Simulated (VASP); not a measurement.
A run of VASP 6.6.1 is set up as follows.

The input POSCAR:

```
Si11C12                                 
1.0
    0.0000000000      6.5370000000      6.5370000000
    4.3580000000      0.0000000000      4.3580000000
    4.3580000000      4.3580000000      0.0000000000
  Si              C             
    11    12
Direct
     0.9929783464130953    0.9971903370931351    0.5065770354849786
     0.9930809683554849    0.5040552828336038    0.9993112300723738
     0.9911531258735149    0.5070359367888209    0.5089201487471990
     0.3396866442341575    0.9981302621078726    0.0004616723235027
     0.3386242337203789    0.9994068214450321    0.4953978061155264
     0.3386345872827558    0.4930773392234016    0.0016635336834898
     0.3323222420336772    0.4997725954957202    0.5020882541055065
     0.6767277378002746    0.9968464605655706    0.9990224558893416
     0.6686221510623290    0.0010587356023968    0.4965117246111818
     0.6685755379375053    0.4944168458453945    0.0031117312588940
     0.6661816764403731    0.4994316760177968    0.5015404873682924
     0.0958108879382001    0.1442462086895572    0.1466932471841005
     0.0938195231734980    0.1468463248458832    0.5664703598150062
     0.0938121356127752    0.5642857711963553    0.1488545829741616
     0.0816895435310016    0.6251176927088803    0.6273173428286267
     0.4296348800462080    0.1181318878381547    0.1204464743564089
     0.4151586311621930    0.1258462411323293    0.6274839921808688
     0.4151639931709006    0.6252964692493697    0.1280529363679304
     0.4151310726392262    0.6250640501759648    0.6273598016139227
     0.7417767201848275    0.1295526316621292    0.1316640661626686
     0.7484365810258142    0.1253154884255627    0.6262161086210426
     0.7485018637533782    0.6239850451737241    0.1273787782464749
     0.7455389166084361    0.6271058958833361    0.6292042299885113
```

INCAR.step1

```
PREC = Accurate
ENCUT = 450
EDIFF = 1E-5
ISMEAR = 0
SIGMA = 0.03
LREAL = Auto
LASPH = True
NELM = 70
ALGO = Normal
ISIF = 2
LWAVE = True
LCHARG = False
ISPIN = 2
MAGMOM = 0 0 0 0 0 0 0 0 0 0 0 0.6 -0.6 0.6 0 0 0 0 0 0.6 0 0 0
LORBIT = 11
NUPDOWN = 0
NBANDS = 67
ISYM = -1
TIME = 0.4
NKRED = 2
GGA = PE
KPAR = 2
```

File INCAR.step2:

```
PREC = Accurate
ENCUT = 450
EDIFF = 1E-4
ISMEAR = 0
SIGMA = 0.03
LREAL = Auto
LASPH = True
NELM = 70
ALGO = Damped
ISIF = 2
LWAVE = False
LCHARG = False
ISPIN = 2
MAGMOM = 0 0 0 0 0 0 0 0 0 0 0 0.6 -0.6 0.6 0 0 0 0 0 0.6 0 0 0
LORBIT = 11
NUPDOWN = 0
GGA = PE
LHFCALC = True
HFSCREEN = 0.2
PRECFOCK = Fast
NBANDS = 67
ISYM = -1
TIME = 0.4
NKRED = 2
ISTART = 1
KPAR = 2
```

Contents of KPOINTS:

```
Automatic mesh
0
Gamma
  2 2 2
```

Potentials or basis: VASP PAW PBE potentials, release 64 (Si, C).

Run with:

```bash
$ cat potpaw_PBE.64/Si/POTCAR potpaw_PBE.64/C/POTCAR > POTCAR
$ cp INCAR.step1 INCAR
$ mpirun -np 4 vasp_std > vasp.out
$ cp INCAR.step2 INCAR
$ mpirun -np 4 vasp_std > vasp.out
```

Question: What does it give for the largest force?

Answer: 0.295 eV/Å.

Forces on the atoms (eV/Å):
```
Si  -0.150  0.082  0.106
Si  -0.133  0.101  0.077
Si  -0.054  0.128  0.116
Si  -0.102  0.002  0.010
Si  -0.012  0.031  0.027
Si  -0.009  0.028  0.037
Si  -0.011 -0.002  0.009
Si  -0.223 -0.033 -0.039
Si   0.121  0.123 -0.138
Si   0.123 -0.128  0.127
Si   0.033 -0.011 -0.008
C   -0.103 -0.132 -0.128
C    0.139  0.008 -0.019
C    0.139 -0.013  0.011
C    0.112 -0.116 -0.112
C    0.166 -0.031 -0.030
C   -0.041  0.002  0.034
C   -0.047  0.038 -0.012
C    0.018 -0.008 -0.003
C    0.069 -0.203 -0.203
C   -0.001  0.064  0.040
C    0.003  0.039  0.062
C   -0.037  0.032  0.037
```

Caveat: the k mesh is coarse (spacing up to 0.62 Å⁻¹), so the values aren't converged, least of all with exact exchange; the moment is held away from its start; the PAW data sets were made with another functional, which shifts forces and pressure a little; the total moment is fixed, so each spin has its own Fermi level.

Run time: the HSE06 single point behind this (23 atoms in its input) took 10 min of wall time on 4 MPI ranks of Intel Xeon Platinum 8259CL (Skylake/Cascade Lake). The host was shared with other jobs, which can slow a run.
